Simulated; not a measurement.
## Notes on MgTePb$_{2}$O$_{6}$

```
CELL_PARAMETERS angstrom
0.00000 3.98099 3.98099
3.98099 0.00000 3.98099
3.98099 3.98099 0.00000
ATOMIC_POSITIONS crystal
O 0.73930 0.26070 0.26070
O 0.26070 0.73930 0.26070
O 0.26070 0.73930 0.73930
O 0.73930 0.26070 0.73930
O 0.26070 0.26070 0.73930
O 0.73930 0.73930 0.26070
Pb 0.25000 0.25000 0.25000
Pb 0.75000 0.75000 0.75000
Te 0.50000 0.50000 0.50000
Mg 0.00000 0.00000 0.00000
```

Method: PBE, no spin polarisation; PAW, plane waves to 420 eV, 6×6×6 Γ-centred mesh, fermi-dirac occupations (width 0.1 eV), atoms fixed.

Question: Is it stable against the elements?

Answer: -1.39 eV an atom against the elements' usual phases (free molecules for gases, crystals otherwise, with no correction for O₂ or N₂), so it is bound against them; other compounds may still compete. Relaxing would lower it.

Question: What do density and ELF say about some of the short contacts?

Answer: O–Te at 1.91 Å: least valence density 0.99 e/Å³ and ELF 0.43 there. O–Mg at 2.08 Å: least valence density 0.25 e/Å³ and ELF 0.05 there, a closed-shell (ionic or weak) contact. Pb–O at 2.82 Å: least valence density 0.17 e/Å³ and ELF 0.11 there, a closed-shell (ionic or weak) contact. These are pseudo-fields; inside the PAW spheres they differ from the all-electron ones.

Question: What does the stress say?

Answer: The pressure is 7.8 GPa (compression positive), so with the atoms held at these fractions the cell would first expand; the forces are large, so a full relaxation may end otherwise.

Question: Which element gives electrons and which takes them?

Answer: Bader charges in e: Mg +1.76, Te +3.37, Pb +1.38, O -1.32. In the mean Te gives up most and O takes most.

Question: What is the character of the valence top and the conduction bottom?

Answer: Within 0.7 eV of the edges, the states project mainly on O p (90 %) below the gap and on Pb p (34 %), O p (24 %) and Te s (19 %) above it.

Question: What is the band gap?

Answer: The gap is 2.97 eV, indirect (the least direct gap found is 3.02 eV). A semilocal functional usually gives too small a gap.

Question: Where is the largest force?

Answer: The largest is on O3 (and as large on other atoms): 0.88 eV/Å, components (0.88, 0.00, 0.00). It makes 180° with the line to a nearest neighbour, Te9 at 1.91 Å, pointing away from it.

Origin: a database entry at a rescaled volume. Caveats: no spin-orbit coupling, which can shift this gap by tenths of an eV.

Timing: the run behind this (10 atoms in its input) took 72 s of wall time on one thread (processor not recorded). The program was a development build.
